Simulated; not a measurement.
Runs of the program on NbW. Symmetry: Cmmm, No. 65, orthorhombic system. The conventional cell has a = 3.235 Å, b = 4.547 Å, c = 4.598 Å, α = 90.00°, β = 90.00°, γ = 90.00°. Around W (site symmetry mmm) lie 4 W at 2.79 Å and 4 Nb at 2.81 Å. Around Nb (site symmetry mmm) lie 4 Nb at 2.79 Å and 4 W at 2.81 Å. The cell comes from a database or a generator and needn't be the stable form of this composition.

| task | level | potentials or basis | cell | k mesh | cutoff (eV) | basis error allowed | gap on the mesh (eV) | pressure (GPa) | V0 of scaled cells (Å³/atom) | B0 (GPa) |
| --- | --- | --- | --- | --- | --- | --- | --- | --- | --- | --- |
| band structure | PBEsol | all-electron LAPW, scalar-relativistic | as given | 8 × 8 × 4 | 273 | 0.001 eV/atom | - | (b) | - | - |
| equation of state | PBEsol | all-electron LAPW, scalar-relativistic | as given | 10 × 10 × 6 | - | 0.0005 eV/atom | - | - | 16.43 | 250 |
| band structure | PBEsol | all-electron LAPW, non-relativistic | as given | 10 × 10 × 6 | 268 | 0.001 eV/atom | - | 0.6 | - | - |
| band structure | PBEsol | all-electron LAPW, inner shells corrected to Dirac's equation | as given | 10 × 10 × 6 | 273 | 0.001 eV/atom | - | -6.7 | - | - |
| single point | PBEsol | all-electron LAPW, scalar-relativistic | atoms moved at random, drawn with an rms of 0.05 Å | 10 × 10 × 6 | 273 | 0.001 eV/atom | none | -6.7 | - | - |
| single point | PBEsol | all-electron LAPW, scalar-relativistic | as given | 10 × 10 × 6 | 273 | 0.001 eV/atom | none | -6.7 | - | - |
| equation of state | r2SCAN | all-electron LAPW, scalar-relativistic | as given | 10 × 10 × 6 | - | 0.001 eV/atom | - | - | 16.76 | 242 |
| equation of state | LDA | all-electron LAPW, scalar-relativistic | as given | 10 × 10 × 6 | - | 0.001 eV/atom | - | - | (a) | (c) |

Alike in all rows: no spin polarisation; smearing fermi-dirac 0.05 eV.

Question: Estimate the missing entries.

Answer: (a) 16.12; (b) -6.6; (c) 262.

Caveats: spin-orbit coupling is left out, which moves the levels of the heavy elements (some runs); the cell was scaled at fixed shape and fractional positions, which overstates the stiffness of a crystal with free parameters, most of all of layers and chains (some runs); the k mesh is thin for a metal, which can move the energy by tens of meV per atom (some runs); relativity is left out, which matters for the heavier elements (some runs).

A k mesh can miss the band edges, and the runs leave out spin-orbit coupling on Nb, W.

A gap of «none» marks a metal or a gap under the smearing width.

The runs don't all hold the same shells in valence.

Wall time of the runs with 2 atoms in the input: PBEsol band structure (3 runs), 74 s to 2.1 min each; PBEsol single point (2 runs), 62 s to 4.6 min each; PBEsol equation of state, 8.4 min; LDA equation of state, 12 min; r2SCAN equation of state, 14 min. They ran on one thread of Arm Neoverse V1 or Intel Xeon at 2.5 GHz (Skylake/Cascade Lake). Each time covers all that its run computed. The hosts were shared, and the program was a development build.
